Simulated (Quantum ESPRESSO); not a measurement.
PbS (Galena): single point with PBE0

Crystal: PbS (Galena).

```xyz
2
Lattice="0.0000 2.9657 2.9657 2.9657 0.0000 2.9657 2.9657 2.9657 0.0000" Properties=species:S:1:pos:R:3 pbc="T T T"
Pb    0.0000    0.0000    0.0000
S     2.9657    2.9657    2.9657
```

| Item | Value |
| --- | --- |
| Program | Quantum ESPRESSO 7.5 |
| Task | single point |
| Functional | PBE0 |
| Potentials or basis | SG15 PBE 1.2 |
| Cutoff | 762 eV |
| Density cutoff | 3048 eV |
| k mesh | 6 × 6 × 6 |
| Occupations | fixed |
| Spin | no spin polarisation |

* Band gap on the k mesh: 1.33 eV, direct

Levels at points of the mesh, in eV from the valence-band top:
| k point | band 6 | band 7 | band 8 | band 9 | band 10 | band 11 | band 12 | band 13 | band 14 |
| --- | --- | --- | --- | --- | --- | --- | --- | --- | --- |
| (0.00, 0.00, 0.00) | -15.21 | -6.64 | -2.59 | -2.59 | -2.59 | 6.42 | 6.42 | 6.42 | 8.36 |
| (0.00, 0.00, -0.50) | -13.85 | -9.90 | -2.04 | -2.04 | 0.00 | 1.33 | 2.90 | 2.90 | 10.32 |
| (0.00, -0.50, -0.50) | -13.25 | -8.01 | -5.96 | -4.01 | -4.01 | 5.28 | 7.04 | 7.04 | 7.07 |

It took 17 min on 4 MPI ranks on Arm Neoverse N1 (shared host), peak memory 4 GiB a rank.

Caveat: spin-orbit coupling is left out, which as a rule narrows the gap of such compounds by several tenths of an eV. A k mesh can miss the band edges.
